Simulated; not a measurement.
# SnIr (P6_3/mmc): single point with HF

Aim: the single point of SnIr with HF.

Program: an electronic-structure code. These are calculated values, not measurements. Logs are shortened: lines on timing, memory, paths and dates and some standing lists are left out, and cuts for length are marked.

## 1. The crystal as given

Symmetry: P6_3/mmc, No. 194, hexagonal system. The conventional cell has a = 3.980 Å, b = 3.980 Å, c = 5.556 Å, α = 90.00°, β = 90.00°, γ = 120.00°. Ir (site symmetry -3m) has 6 Sn at 2.69 Å and 2 Ir at 2.78 Å as nearest neighbours. Sn (site symmetry -6m2) is surrounded by 6 Ir at 2.69 Å.

## 2. Single point, HF

Input file input:

```
crystal:
  lattice:
    - [3.98, 0.0, 0.0]
    - [-1.99, 3.4467811071, 0.0]
    - [0.0, 0.0, 5.556]
  atoms:
    - { symbol: Ir, position: [0.0, 0.0, 0.5] }
    - { symbol: Ir, position: [0.0, 0.0, 0.0] }
    - { symbol: Sn, position: [0.6666666667, 0.3333333333, 0.75] }
    - { symbol: Sn, position: [0.3333333333, 0.6666666667, 0.25] }
hamiltonian:
  xc: hf
  pseudopotentials: { kind: paw }
kpoints:
  mp_grid: { grid: [4, 4, 3] }
scf:
  occupations: { method: fermi_dirac, width: 0.05 }
output:
  forces: true
  stress: true
  eigenvalues: true
  write_density: true
  write_potential: true
  elf: true
  volumetric_format: npy
```

Potentials or basis: built-in PAW.

Log:

```text
Warning: output.stress: scf.convergence.dr2_threshold = 1e-7 eV (the SCF's general default) is looser than the 4e-10 eV advised for a printed stress (1e-10 eV for each atom of the cell: 4). What an SCF threshold leaves in a stress goes as its square root, and in the free energy as the threshold itself, and one threshold admits the most on a small cell: of the crystals measured, under no hybrid functional and no lock of the moments, on runs that ended without the residual-converged pass, on stresses that held no estimate of that error, the worst erred by over 100 MPa in a component at 1e-7 eV an atom and by under 5 at 1e-10. Set scf.convergence.dr2_threshold to 4e-10 eV or tighter. The threshold is an SCF's pass mark: one that does not reach it within its budget of iterations ends unconverged, or closes short of it on a stop that the run arms, and scf.convergence.dr2_threshold's page says what that costs each kind of run
Warning: output.stress: scf.exx.energy_threshold = 1e-6 eV is looser than the 4e-8 eV advised for a stress under a hybrid functional (1e-8 eV for each atom of the cell: 4). Every SCF of the exchange loop can meet its threshold on dr2 while the loop round them stops early: no threshold on dr2 bounds what that leaves in the stress. Set scf.exx.energy_threshold to 4e-8 eV or tighter. The threshold is the loop's pass mark: a loop that does not reach it within its budget of cycles ends unconverged, and scf.exx.energy_threshold's page has the law
GPUs: using 1 of 1 available (devices: 1).
Engine: dft, x86_64-unknown-linux-gnu
Pseudopotentials: kind: paw
Pseudopotential: Ir, paw, valence charge 17, recommended cutoff 420 eV (normal), Ir.paw
Pseudopotential: Sn, paw, valence charge 14, recommended cutoff 420 eV (normal), Sn.paw
Functional definition: HF
  exchange = exact_x
  correlation = 0
device memory: the entry about to start is reckoned to put 0.9 GiB on a device that reports 45.3 GiB free (of which the cap on the GPU budget leaves the run 18.0 GiB)
GPU FFT provider: cuFFT
GPU libraries: cuBLAS 13.8.2, cuFFT 12.4.0, cuSOLVER 12.3.4
Crystal: 4 atoms, lattice volume = 76.218 Å³
Basis set: ecut = 420 eV, 1519 PW (Γ)
Bands: 38, of which v1, the nominal top of the filled ones, is band 31 counted from 1 (30 counted from 0)
Symmetry: 24 space group operations
Space group: P63/mmc (ITA 194), of the structure as read, at distance tolerance 4.2e-5 Å
k-points: 8 of 48
Non-local potential: Ir, projectors of the file, l = 0: 3, l = 1: 2, l = 2: 2, l = 3: 1
Non-local potential: Sn, projectors of the file, l = 0: 2, l = 1: 2, l = 2: 2, l = 3: 2
PAW form: soft (Blöchl's): semilocal exchange-correlation on the pseudo side does not see the compensation charge
PAW frozen core: Ir, regenerated for the run's functional, and the local potential with it (the file was generated under x = pbe(κ = 0.804, μ = 0.2195149727645171), c = pbe(β = 0.06672455060314922))
PAW frozen core: Sn, regenerated for the run's functional, and the local potential with it (the file was generated under x = pbe(κ = 0.804, μ = 0.2195149727645171), c = pbe(β = 0.06672455060314922))
PAW one-centre angular grid: Ir, 590 points (default); XC on 64 Gauss nodes
PAW one-centre angular grid: Sn, 590 points (default); XC on 64 Gauss nodes
Initial density: superposition of atomic densities (neutral atoms: chi_scale 0, normalization atom), corrected by the library's trained network
Initial wavefunctions: pseudopotential atomic-orbital guess
GPU buffer pool allocated for 29160 grid points (all kernels)
GPU transforms: local potential and band sums: pruned to the plane-wave sphere, on 25×27×40
Functional: x = pbe(κ = 0.804, μ = 0.2195149727645171), c = none, warm-up for x = 0 pbe(κ = 0.804, μ = 0.2195149727645171) + 1 exact, c = none
SCF iter   1: F=—  HF=-35514.450760 eV  |F-HF|=—  |Δ(HF+E_count)|=         —  Δρ=2.02e-2  dr2=3.32e-1  ethr=1.77e-3  ⟨swp⟩=7.6  Hψ=1307  notcnv=0
preconditioner: auto → none  [insulator: Δε(μ)=0.540 eV  Ē_g=15.650 eV  σ=0.050 eV  W_gap=0.77  n_scr=22 (ndim 8)  ℏωp=28.8 eV  f_vac=0.004  D(μ)=2.12/eV (n_scr^D=20)]
iter 2 solved again at ethr=3.42e-5 eV; its pass at ethr=5.35e-4 eV (dr2=2.12e-2 eV) is discarded
SCF iter   2: F=—  HF=-35514.376114 eV  |F-HF|=—  |Δ(HF+E_count)|=   7.46e-2  Δρ=4.91e-3  dr2=2.10e-2  ethr=3.42e-5  ⟨swp⟩=4.0  Hψ=1294  notcnv=0  defer=3
SCF iter   3: F=—  HF=-35514.372741 eV  |F-HF|=—  |Δ(HF+E_count)|=   3.37e-3  Δρ=8.81e-4  dr2=4.96e-4  ethr=3.39e-5  ⟨swp⟩=3.8  Hψ=724  notcnv=0  defer=1
SCF iter   4: F=—  HF=-35514.372958 eV  |F-HF|=—  |Δ(HF+E_count)|=   2.17e-4  Δρ=1.37e-4  dr2=6.95e-6  ethr=8.00e-7  ⟨swp⟩=3.6  Hψ=710  notcnv=0  defer=1
SCF iter   5: F=—  HF=-35514.372969 eV  |F-HF|=—  |Δ(HF+E_count)|=   1.16e-5  Δρ=4.26e-5  dr2=5.73e-7  ethr=1.12e-8  ⟨swp⟩=4.2  Hψ=915  notcnv=0  defer=1
SCF iter   6: F=—  HF=-35514.372970 eV  |F-HF|=—  |Δ(HF+E_count)|=   7.33e-7  Δρ=8.25e-6  dr2=5.19e-8  ethr=9.24e-10  ⟨swp⟩=4.2  Hψ=804  notcnv=0  defer=1
SCF iter   7: F=—  HF=-35514.372970 eV  |F-HF|=—  |Δ(HF+E_count)|=   9.99e-9  Δρ=2.38e-6  dr2=3.73e-9  ethr=8.38e-11  ⟨swp⟩=3.6  Hψ=671  notcnv=0  defer=1
SCF iter   8: F=-35514.372970 eV  HF=-35514.372970 eV  |F-HF|=2.91e-11  |Δ(HF+E_count)|=  6.18e-10  Δρ=4.79e-7  dr2=9.08e-11  ethr=6.01e-12  ⟨swp⟩=4.0  Hψ=680  notcnv=0  defer=1
SCF 1 converged in 8 iterations: F = -35514.372970 eV  dr2 = 9.08e-11
device memory: the entry about to start is reckoned to put 1.6 GiB on a device that reports 42.4 GiB free (of which the cap on the GPU budget leaves the run 18.0 GiB)
GPU FFT provider: cuFFT
GPU libraries: cuBLAS 13.8.2, cuFFT 12.4.0, cuSOLVER 12.3.4
Initial density: handed on by an earlier stage of this run
Initial wavefunctions: those handed on with the density
GPU buffer pool allocated for 29160 grid points (all kernels)
GPU transforms: local potential and band sums: pruned to the plane-wave sphere, on 25×27×40
Functional: x = 0 pbe(κ = 0.804, μ = 0.2195149727645171) + 1 exact, c = none
[... 75 lines left out ...]
SCF iter   8: F=—  HF=-35536.280975 eV  |F-HF|=—  |Δ(HF+E_count)|=   3.73e-6  Δρ=4.95e-6  dr2=2.30e-5  ethr=3.47e-11  ⟨swp⟩=5.0  Hψ=1164  notcnv=0
Mixer restart at iter 8: flushing history
SCF iter   9: F=—  HF=-35536.281033 eV  |F-HF|=—  |Δ(HF+E_count)|=   5.76e-5  Δρ=9.66e-5  dr2=1.59e-5  ethr=1.03e-11  ⟨swp⟩=6.2  Hψ=1379  notcnv=0  defer=1
SCF iter  10: F=—  HF=-35536.281058 eV  |F-HF|=—  |Δ(HF+E_count)|=   2.49e-5  Δρ=7.16e-5  dr2=5.53e-6  ethr=1.03e-11  ⟨swp⟩=6.0  Hψ=1389  notcnv=0  defer=1
SCF iter  11: F=-35536.281068 eV  HF=-35536.281069 eV  |F-HF|=5.77e-7  |Δ(HF+E_count)|=   1.10e-5  Δρ=4.63e-5  dr2=2.84e-6  ethr=1.03e-11  ⟨swp⟩=5.6  Hψ=1302  notcnv=0  defer=1
SCF 6 stopped early in 11 iterations: F = -35536.281068 eV  dr2 = 2.84e-6
hybrid outer 5: dexx = +1.468e-3 eV, tail = 1.36e-4 eV, Δε = 3.99e-2 eV (about 2.20e-2 eV left of the loop's levels)
GPU FFT provider: cuFFT
GPU libraries: cuBLAS 13.8.2, cuFFT 12.4.0, cuSOLVER 12.3.4
GPU buffer pool allocated for 29160 grid points (all kernels)
GPU transforms: local potential and band sums: pruned to the plane-wave sphere, on 25×27×40
Exchange kernel: α = 1.0000, full range, Wigner–Seitz truncation, v(0) = 8165.8739 eV·Å³, q-mesh 4×4×3, nearest image of the exchange supercell L = 15.92 Å, pair-density grid 24×24×30, without the augmentation charges, whose exchange is taken in its separable form by FFT convolution over the k-point mesh (sized by the pseudopotential files, 24×24×40 at the most), smooth part of the exact exchange by density-matrix convolution in up to 1.58 GiB of GPU memory as planned if the GPU has room (build and FFT work areas not counted)
Frozen-core exchange: fock
SCF iter   1: F=—  HF=-35536.281098 eV  |F-HF|=—  |Δ(HF+E_count)|=         —  Δρ=5.27e-5  dr2=1.63e-6  ethr=1.56e-7  ⟨swp⟩=4.6  Hψ=724  notcnv=0
preconditioner: auto → none  [insulator: Δε(μ)=1.593 eV  Ē_g=15.835 eV  σ=0.050 eV  W_gap=0.50  n_scr=22 (ndim 8)  ℏωp=21.7 eV  f_vac=0.006  D(μ)=1.25/eV (n_scr^D=2)]
SCF iter   2: F=—  HF=-35536.281102 eV  |F-HF|=—  |Δ(HF+E_count)|=   3.59e-6  Δρ=4.65e-5  dr2=1.00e-6  ethr=5.26e-10  ⟨swp⟩=4.6  Hψ=847  notcnv=0
SCF iter   3: F=—  HF=-35536.281104 eV  |F-HF|=—  |Δ(HF+E_count)|=   2.12e-6  Δρ=1.20e-5  dr2=3.87e-8  ethr=4.79e-10  ⟨swp⟩=4.8  Hψ=840  notcnv=0
SCF iter   4: F=-35536.281104 eV  HF=-35536.281104 eV  |F-HF|=2.98e-9  |Δ(HF+E_count)|=   6.55e-9  Δρ=2.40e-6  dr2=5.26e-9  ethr=4.39e-11  ⟨swp⟩=4.8  Hψ=888  notcnv=0  defer=1
SCF 7 converged in 4 iterations: F = -35536.281104 eV  dr2 = 5.26e-9
  Residual-converged pass: ⟨swp⟩=3.0  Hψ=566  notcnv=0  max |occ|·‖R‖ = 2.4e-6 eV (tolerance 2.4e-6 eV)  dr2=5.27e-9  dr2_onsite=2.89e-10  max |Δocc| = 1.7e-23
hybrid outer 6: dexx = +1.801e-5 eV, tail = 2.11e-7 eV, Δε = 4.46e-3 eV (about 6.20e-4 eV left of the loop's levels)
GPU FFT provider: cuFFT
GPU libraries: cuBLAS 13.8.2, cuFFT 12.4.0, cuSOLVER 12.3.4
GPU buffer pool allocated for 29160 grid points (all kernels)
GPU transforms: local potential and band sums: pruned to the plane-wave sphere, on 25×27×40
Exchange kernel: α = 1.0000, full range, Wigner–Seitz truncation, v(0) = 8165.8739 eV·Å³, q-mesh 4×4×3, nearest image of the exchange supercell L = 15.92 Å, pair-density grid 24×24×30, without the augmentation charges, whose exchange is taken in its separable form by FFT convolution over the k-point mesh (sized by the pseudopotential files, 24×24×40 at the most), smooth part of the exact exchange by density-matrix convolution in up to 1.58 GiB of GPU memory as planned if the GPU has room (build and FFT work areas not counted)
Frozen-core exchange: fock
SCF iter   1: F=—  HF=-35536.281104 eV  |F-HF|=—  |Δ(HF+E_count)|=         —  Δρ=5.33e-6  dr2=1.43e-8  ethr=7.90e-10  ⟨swp⟩=5.9  Hψ=789  notcnv=0
SCF iter   2: F=-35536.281104 eV  HF=-35536.281104 eV  |F-HF|=9.68e-10  |Δ(HF+E_count)|=   1.99e-9  Δρ=2.75e-6  dr2=1.73e-9  ethr=1.66e-11  ⟨swp⟩=4.8  Hψ=734  notcnv=0  defer=1
SCF 8 converged in 2 iterations: F = -35536.281104 eV  dr2 = 1.73e-9
  Residual-converged pass: ⟨swp⟩=2.6  Hψ=547  notcnv=0  max |occ|·‖R‖ = 2.3e-6 eV (tolerance 2.4e-6 eV)  dr2=1.73e-9  dr2_onsite=9.51e-11  max |Δocc| = 4.7e-23
hybrid outer 7: dexx = +1.290e-8 eV, tail = 7.07e-9 eV, Δε = 1.16e-4 eV (about 6.41e-5 eV left of the loop's levels), ΔF = 1.85e-17 eV/Å (tail 3.32e-17)
hybrid SCF converged: 7 outer / 39 inner (+8 warm-up), last move |dexx| = 1.29e-8 eV, tail = 7.07e-9 eV
Stability not checked: this state was not tested for a lower state beside it, because the functional holds exact exchange (a hybrid, or Hartree-Fock), whose exchange loop this test does not read (fock_operator; see scf.lower_state_search)
Free energy (F): -35536.281104 eV
Frozen-core exchange: fock
Harris-Foulkes:  -35536.281104 eV  (|F-HF|=9.68e-10)
Internal energy: -35536.272440 eV  (E = F + TS)
E sigma→0 (E₀):  -35536.276772 eV
Entropy (-TS):   -0.008664 eV (-2.166 meV/atom)
Fermi energy:    17.503232 eV
--- Per-component energies (eV) ---
  E_band       = -923.754860
  E_kinetic    = 1629.364808
  E_local      = -4442.791611  (includes V_loc(G=0)·N_el)
  E_nonlocal   = 78.414741
  E_hartree    = 2162.669593
  E_xc         = 0.000000
  E_vxc        = 0.000000  (∫ρ·V_xc dr)
  E_exx        = -858.827299  (= α·E_x^exact, valence–valence)
  E_paw        = -26790.007224  (= ΣΔE_a)
  E_vpaw       = -796.427140  (= ΣTr[D̂ρ^β])
  E_aug_tail   = 0.000102  (compensation charges beyond the density's cutoff)
  E_ewald      = -7300.517112
  E_core_change = -14.578439  (= ΣΔE_core)
  E_smearing   = -0.008664  (= −TS)
  E_closure    = 0.000000  (closes the sum)
  Σ components = -35536.281104   (vs F -35536.281104, Δ=0.00e0)
--- Forces (eV/Å), atoms counted from 1 ---
  atom   1  Ir    -0.00000000     0.00000000     0.00000000
  atom   2  Ir     0.00000000     0.00000000    -0.00000000
  atom   3  Sn     0.00000000     0.00000000    -0.00000000
  atom   4  Sn     0.00000000    -0.00000000     0.00000000
  max |Σ_I F_I| component: 1.16e-17 eV/Å
--- Stress (GPa, compression-positive) ---
        1.171064       0.000000      -0.000000
        0.000000       1.171064      -0.000000
       -0.000000      -0.000000      13.280804
  P = ⅓ Tr σ = 5.2076 GPa (52.076 kbar)
--- Band table (eV; the first three rows and the last of 8) ---
  k-point 0: bands = ["-91.9937", "-91.9631", "-44.1908", "-43.8963", "-43.8963", "-43.8457", "-43.8457", "-43.5669", "-14.4286", "-14.4286", "-14.3555", "-14.3494", "-14.3340", "-14.3340", "-14.2898", "-14.2898", "-14.2885", "-14.2885", "-0.1134", "7.0425", "7.1659", "8.7326", "8.7326", "8.7803", "9.5844", "9.5844", "11.2804", "11.2804", "13.9591", "13.9591", "23.4865", "23.4865", "24.7152", "26.2215", "27.0109", "29.5331", "29.5331", "29.8210"]
  k-point 1: bands = ["-91.9857", "-91.9707", "-44.0366", "-43.8833", "-43.8833", "-43.8566", "-43.8566", "-43.7227", "-14.3952", "-14.3952", "-14.3532", "-14.3502", "-14.3350", "-14.3350", "-14.3128", "-14.3128", "-14.2991", "-14.2991", "0.8009", "3.3580", "9.4138", "9.4138", "9.8058", "10.1640", "10.1640", "10.4070", "10.6695", "10.6695", "12.1289", "12.1289", "22.7946", "24.6211", "25.9569", "25.9569", "27.5427", "28.9561", "28.9561", "30.0220"]
  k-point 2: bands = ["-91.9948", "-91.9652", "-44.1941", "-43.8966", "-43.8962", "-43.8614", "-43.8522", "-43.5684", "-14.4090", "-14.3936", "-14.3683", "-14.3437", "-14.3324", "-14.3048", "-14.3023", "-14.3018", "-14.2909", "-14.2770", "1.2445", "5.4630", "8.5011", "8.5226", "8.7575", "8.8446", "9.9574", "10.7761", "11.3834", "11.7721", "13.4177", "14.0488", "17.5032", "20.8398", "22.9767", "25.7693", "27.3080", "27.8430", "29.2902", "30.7044"]
  k-point 7: bands = ["-91.9882", "-91.9728", "-44.0393", "-43.8891", "-43.8836", "-43.8699", "-43.8696", "-43.7269", "-14.4013", "-14.3832", "-14.3816", "-14.3298", "-14.3254", "-14.3116", "-14.2857", "-14.2852", "-14.2814", "-14.2702", "4.1248", "4.7115", "7.8867", "8.2020", "9.2330", "9.9558", "10.1734", "10.8511", "11.4681", "12.2891", "12.3882", "13.3386", "15.0013", "18.9731", "19.8789", "22.2666", "26.5247", "28.5876", "30.9987", "30.9992"]
```

It took 31 s on 1 × NVIDIA H100 80GB HBM3 with 2 threads of AMD EPYC 7R13 (Zen 3), shared host; peak memory 1.9 GiB.

Results:

* Free energy: -35536.2811 eV
* Pressure: 5.2 GPa
* Band gap on the k mesh: none (metal or under the smearing width)

Caveat: the k mesh is coarse (spacing up to 0.46 Å⁻¹), so the values aren't converged, least of all with exact exchange; the PAW data sets come from PBE, with cores solved anew for the run's functional, which leaves a small shift of forces and pressure; the thresholds are loose for stress.
